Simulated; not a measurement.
**ZnPt under strain**

Theory: DFT PBE, scalar-relativistic, plane waves, PAW. Settings: 420 eV cutoff, 14×14×12 k-mesh, Gaussian smearing of 0.10 eV, no spin polarisation.

The relaxed crystal:

```yaml
crystal:
  lattice:
    - [2.87732, 0.00000, 0.00000]
    - [0.00000, 2.87732, 0.00000]
    - [0.00000, 0.00000, 3.52532]
  atoms:
    - { symbol: Zn, position: [0.50000, 0.50000, 0.50000] }
    - { symbol: Pt, position: [0.00000, 0.00000, 0.00000] }
```

Deformation: uniaxial strain along a, with the lengths of b and c and the atoms relaxed and the angles held, all within the symmetry that the strain leaves. Energies are extrapolated to zero smearing. Stress is positive in compression, on the Cartesian axes of the cell above.

Spin–orbit coupling is left out, which can shift energies with elements as heavy as these.

Strains computed: -3.0, -2.0, -1.0, +1.0, +2.0, +3.0 %.

(1) At which strain does the energy stand 9.2 meV/atom over the relaxed crystal with σxx = 6.83, σyy = 0.00, σzz = 0.00 GPa?

Answers

(1) -3.0 %.

Wall times with 2 atoms in the input, where recorded: PBE single point, 6.2 s; PBE cell relaxation (6 runs), 98 s to 2.5 min each. They ran on one thread (processor not recorded). The times give a sense of scale, and aren't a controlled comparison. The program was a development build.
